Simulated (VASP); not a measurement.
# VN (Fm-3m) in VASP: a series of runs

Runs on VN. Level: PBEsol. Tasks: relaxation of cell and atoms.

All numbers are computed with VASP 6.6.1; they aren't measurements. Logs are shortened: lines on timing, memory, paths and dates and some standing lists are left out, and cuts for length are marked.

## (1) The structure

It takes space group Fm-3m (No. 225, cubic). The conventional cell has a = 4.128 Å, b = 4.128 Å, c = 4.128 Å, α = 90.00°, β = 90.00°, γ = 90.00°. V (site symmetry m-3m) has 6 N at 2.06 Å as nearest neighbours. Around N (site symmetry m-3m) lie 6 V at 2.06 Å.

## (2) Relaxation of cell and atoms, PBEsol

INCAR reads:

```
  PREC = Accurate
  ENCUT = 600
  EDIFF = 1E-6
  ISMEAR = 1
  SIGMA = 0.1
  LREAL = F
  LASPH = T
  NELM = 80
  ALGO = Normal
  ISIF = 3
  LWAVE = F
  LCHARG = F
  GGA = PS
  IBRION = 2
  NSW = 90
  EDIFFG = -0.01
```

KPOINTS reads:

```
regular mesh
0
Gamma
  16 16 16
```

POSCAR reads:

```
VN
1.0
    0.0000000000      2.0640000000      2.0640000000
    2.0640000000      0.0000000000      2.0640000000
    2.0640000000      2.0640000000      0.0000000000
V N
1 1
Direct
    0.0000000000      0.0000000000      0.0000000000
    0.5000000000      0.5000000000      0.5000000000
```

Potentials or basis: VASP PAW PBE potentials, release 64 (V_sv, N).

Launch:

```console
> cat potpaw_PBE.64/V_sv/POTCAR potpaw_PBE.64/N/POTCAR > POTCAR
> mpirun -np 1 vasp_std > vasp.out
```

OUTCAR:

```text
PREC = Accurate
   ENCUT = 600
   EDIFF = 1E-6
   ISMEAR = 1
   LREAL = F
   LASPH = T
   NELM = 80
   ISIF = 3
   GGA = PS
   IBRION = 2
   NSW = 90
   EDIFFG = -0.01

 ion  position               nearest neighbor table
   1  0.000  0.000  0.000-   2 2.06   2 2.06   2 2.06   2 2.06   2 2.06   2 2.06
   2  0.500  0.500  0.500-   1 2.06   1 2.06   1 2.06   1 2.06   1 2.06   1 2.06

  LATTYP: Found a face centered cubic cell.
 ALAT       =     4.1280000000

  Lattice vectors:

 A1 = (   0.0000000000,   2.0640000000,   2.0640000000)
 A2 = (   2.0640000000,   0.0000000000,   2.0640000000)
 A3 = (   2.0640000000,   2.0640000000,   0.0000000000)

Analysis of symmetry for initial positions (statically):
=====================================================================
 Subroutine PRICEL returns:
 Original cell was already a primitive cell.

 Routine SETGRP: Setting up the symmetry group for a
 face centered cubic supercell.

 Subroutine GETGRP returns: Found 48 space group operations
 (whereof 48 operations were pure point group operations)
 out of a pool of 48 trial point group operations.

The static configuration has the point symmetry O_h .

Analysis of symmetry for dynamics (positions and initial velocities):
=====================================================================
 Subroutine PRICEL returns:
 Original cell was already a primitive cell.

 Routine SETGRP: Setting up the symmetry group for a
 face centered cubic supercell.

 Subroutine GETGRP returns: Found 48 space group operations
 (whereof 48 operations were pure point group operations)
 out of a pool of 48 trial point group operations.

The dynamic configuration has the point symmetry O_h .

 Subroutine INISYM returns: Found 48 space group operations
 (whereof 48 operations are pure point group operations),
 and found     1 'primitive' translations

----------------------------------------------------------------------------------------

                                     Primitive cell

  volume of cell :      17.5857

  direct lattice vectors                    reciprocal lattice vectors
     0.000000000  2.064000000  2.064000000    -0.242248062  0.242248062  0.242248062
     2.064000000  0.000000000  2.064000000     0.242248062 -0.242248062  0.242248062
     2.064000000  2.064000000  0.000000000     0.242248062  0.242248062 -0.242248062

  length of vectors
     2.918936793  2.918936793  2.918936793     0.419585951  0.419585951  0.419585951

  position of ions in fractional coordinates (direct lattice)
     0.000000000  0.000000000  0.000000000
     0.500000000  0.500000000  0.500000000

  ion indices of the primitive-cell ions
   primitive index   ion index
                 1           1
                 2           2

----------------------------------------------------------------------------------------

 KPOINTS: regular mesh

Automatic generation of k-mesh.
 Grid dimensions read from file:
 generate k-points for:   16   16   16

 Generating k-lattice:

  Cartesian coordinates                     Fractional coordinates (reciprocal lattice)
    -0.015140504  0.015140504  0.015140504     0.062500000  0.000000000  0.000000000
     0.015140504 -0.015140504  0.015140504     0.000000000  0.062500000  0.000000000
     0.015140504  0.015140504 -0.015140504     0.000000000  0.000000000  0.062500000

  Length of vectors
     0.026224122  0.026224122  0.026224122

  Shift w.r.t. Gamma in fractional coordinates (k-lattice)
     0.000000000  0.000000000  0.000000000

 Subroutine IBZKPT returns following result:
 ===========================================

 Found    145 irreducible k-points:

 Following reciprocal coordinates:
            Coordinates               Weight
  0.000000  0.000000  0.000000      1.000000
  0.062500  0.000000  0.000000      8.000000
  0.125000  0.000000  0.000000      8.000000
  0.187500  0.000000  0.000000      8.000000
  0.250000  0.000000  0.000000      8.000000
  0.312500  0.000000  0.000000      8.000000
[... 16 lines left out ...]
 -0.125000  0.062500  0.000000     24.000000
 -0.062500  0.062500  0.000000     12.000000
 [... further k-points ...]
   k-points           NKPTS =    145   k-points in BZ     NKDIM =    145   number of bands    NBANDS=     13
   number of dos      NEDOS =    301   number of ions     NIONS =      2
   total plane-waves  NPLWV =  13824
   dimension x,y,z NGX =    24 NGY =   24 NGZ =   24
   dimension x,y,z NGXF=    48 NGYF=   48 NGZF=   48
   ions per type =               1   1
   NGX,Y,Z   is equivalent  to a cutoff of  13.67, 13.67, 13.67 a.u.
   NGXF,Y,Z  is equivalent  to a cutoff of  27.34, 27.34, 27.34 a.u.
 SYSTEM =  unknown system
   PREC   = accura    normal or accurate (medium, high low for compatibility)
   ISTART =      0    job   : 0-new  1-cont  2-samecut
   ICHARG =      2    charge: 1-file 2-atom 10-const
   ISPIN  =      1    spin polarized calculation?
   LNONCOLLINEAR =      F non collinear calculations
   LSORBIT =      F    spin-orbit coupling
   LASPH  =      T    aspherical Exc in radial PAW
   ENCUT  =  600.0 eV  44.10 Ry    6.64 a.u.   5.83  5.83  5.83*2*pi/ulx,y,z
   NELM   =     80;   NELMIN=  2; NELMDL= -5     # of ELM steps
   EDIFF  = 0.1E-05   stopping-criterion for ELM
   LREAL  =      F    real-space projection
   EDIFFG = -.1E-01   stopping-criterion for IOM
   NSW    =     90    number of steps for IOM
   IBRION =      2    ionic relax: 0-MD 1-quasi-New 2-CG
   NFREE  =      1    steps in history (QN), initial steepest desc. (CG)
   ISIF   =      3    stress and relaxation
   ISYM   =      2    0-nonsym 1-usesym 2-fastsym
   POTIM  = 0.5000    time-step for ionic-motion
   TEBEG  =    0.0;   TEEND  =   0.0 temperature during run
   PSTRESS=    0.0 pullay stress
   NELECT =      18.0000    total number of electrons
   NUPDOWN=      -1.0000    fix difference up-down
   EMIN   =  10.00;   EMAX   =-10.00  energy-range for DOS
   EFERMI =   0.00;   METHOD = LEGACY
   ISMEAR =     1;   SIGMA  =   0.10  broadening in eV -4-tet -1-fermi 0-gaus
   EFERMI_NEDOS =   21; number of points for ismear=-14 and -15
   IALGO  =     38    algorithm
   IMIX   =      4    mixing-type and parameters
     AMIX     =   0.40;   BMIX     =  1.00
     AMIX_MAG =   1.60;   BMIX_MAG =  1.00
  volume/ion in A,a.u.               =       8.79        59.34
  Fermi-wavevector in a.u.,A,eV,Ry     =   1.649856  3.117775 37.035385  2.722024
  Thomas-Fermi vector in A             =   2.738904
   LORBIT       =      0    0 simple, 1 ext, 2 COOP (PROOUT), +10 PAW based schemes
   GGA     = PS    functional components
   LHFCALC =     F    Hartree Fock is set to
   AEXX    =    0.0000 exact exchange contribution
   IVDW    =     0    specifies the selected vdW correction
   LEPSILON=     F    determine dielectric tensor
   LRPA    =     F    only Hartree local field effects (RPA)
 conjugate gradient relaxation of ions
 non-spin polarized calculation
 Methfessel and Paxton  Order N= 1 SIGMA  =   0.10
  energy-cutoff  :      600.00
  volume of cell :       17.59
 maximum number of plane-waves:       604
   NGX = 11   NGY = 11   NGZ = 11

--------------------------------------- Ionic step        1  -------------------------------------------

 number of electron      18.0000004 magnetization

 Free energy of the ion-electron system (eV)
  ---------------------------------------------------
  ext. energy  EPLUGINS =         0.00000000
  ---------------------------------------------------
  free energy    TOTEN  =       -20.53909409 eV

  energy without entropy =      -20.53907427  energy(sigma->0) =      -20.53908748

------------------------ aborting loop because EDIFF is reached ----------------------------------------

  FORCE on cell =-STRESS in cart. coord.  units (eV):
  Direction    XX          YY          ZZ          XY          YZ          ZX
  --------------------------------------------------------------------------------------
  -------------------------------------------------------------------------------------
  Total       -1.3527642     -1.3527642     -1.3527642     -0.0000000     -0.0000000      0.0000000
  in kB     -123.2462212   -123.2462212   -123.2462212     -0.0000000     -0.0000000      0.0000000
  external PRESSURE =    -123.2462212 kB  Pullay stress =       0.0000000 kB
[... 93 lines left out ...]
  energy  without entropy=      -20.5657795836  energy(sigma->0) =      -20.56580136

--------------------------------------- Ionic step        4  -------------------------------------------

 number of electron      18.0000005 magnetization

 Free energy of the ion-electron system (eV)
  ---------------------------------------------------
  ext. energy  EPLUGINS =         0.00000000
  ---------------------------------------------------
  free energy    TOTEN  =       -20.56581886 eV

  energy without entropy =      -20.56578587  energy(sigma->0) =      -20.56580786

 E-fermi :  12.4060     XC(G=0): -14.0082

 val. band max:       12.3709261970   @ k =  -0.3125   0.1875   0.0000
 cond. band min:      12.4123259494   @ k =  -0.4375   0.1875   0.0000
 fundamental gap:      0.0413997523
 Fermi energy:        12.4059749308

 k-point     1 :       0.0000    0.0000    0.0000
  band No.  band energies     occupation
      1     -52.8109      2.00000
      2     -26.5336      2.00000
      3     -26.5336      2.00000
      4     -26.5336      2.00000
      5      -5.8375      2.00000
      6      10.0752      2.00000
      7      10.0752      2.00000
      8      10.0752      2.00000
      9      10.7321      2.00000
     10      10.7321      2.00000
     11      10.7321      2.00000
     12      11.8417      2.00000
     13      11.8417      2.00000
[... 353 lines left out ...]
 k-point    24 :      -0.0625    0.0625    0.0000
  band No.  band energies     occupation
      1     -52.8022      2.00000
      2     -26.5876      2.00000
      3     -26.5481      2.00000
      4     -26.5349      2.00000
      5      -5.6134      2.00000
      6       8.7403      2.00000
      7       8.9371      2.00000
      8       9.2585      2.00000
      9      10.8491      2.00000
     10      11.3101      2.00000
     11      11.4195      2.00000
     12      12.4558      0.26153
     13      13.2288     -0.00000

 [... further k-points ...]

------------------------ aborting loop because EDIFF is reached ----------------------------------------

  FORCE on cell =-STRESS in cart. coord.  units (eV):
  Direction    XX          YY          ZZ          XY          YZ          ZX
  --------------------------------------------------------------------------------------
  -------------------------------------------------------------------------------------
  Total        0.0024955      0.0024955      0.0024955      0.0000000     -0.0000000      0.0000000
  in kB        0.2364226      0.2364226      0.2364226      0.0000000     -0.0000000      0.0000000
  external PRESSURE =       0.2364226 kB  Pullay stress =       0.0000000 kB
[... 17 lines left out ...]
  FREE ENERGIE OF THE ION-ELECTRON SYSTEM (eV)
  ---------------------------------------------------
  free  energy   TOTEN  =       -20.5658188595 eV

  energy  without entropy=      -20.5657858650  energy(sigma->0) =      -20.56580786

 reached required accuracy - stopping structural energy minimisation
```

It took 57 s on 1 thread of Intel Xeon Platinum 8488C (Sapphire Rapids), shared host; peak memory 0.18 GiB.

What came out:

```
Free energy                            : -20.5658 eV
Relaxed volume                         : 8.46 Å³/atom
Relaxed cell                           : a = 2.881 Å, b = 2.881 Å, c = 2.881 Å, α = 60.00°, β = 60.00°, γ = 60.00°
Space group after relaxing (to 0.05 Å) : Fm-3m (No. 225)
Energy gained by relaxing              : 13.4 meV/atom
Ionic steps                            : 4
Pressure after relaxing                : 0.0 GPa
```

The path:
```csv
step,energy change (eV),largest force (eV/Å),pressure (GPa),volume (Å³)
1,0.0000,0.0000,-12.32,17.59
2,0.0431,0.0000,23.79,15.92
3,-0.0267,0.0000,-0.21,16.92
4,-0.0267,0.0000,0.02,16.91
```

Final structure:
```cif
data_structure
_symmetry_space_group_name_H-M 'P 1'
_symmetry_Int_Tables_number 1
_cell_length_a 2.8811
_cell_length_b 2.8811
_cell_length_c 2.8811
_cell_angle_alpha 60.000
_cell_angle_beta 60.000
_cell_angle_gamma 60.000
_cell_volume 16.91
loop_
_atom_site_label
_atom_site_type_symbol
_atom_site_fract_x
_atom_site_fract_y
_atom_site_fract_z
_atom_site_occupancy
V1 V 0.00000 0.00000 0.00000 1
N1 N 0.50000 0.50000 0.50000 1
```

Caveat: the bands computed are all filled at some k points, so no gap is given; the PAW data sets were made with another functional, which shifts forces and pressure a little; the run has no spin polarisation.

[end of part 1 of 2]
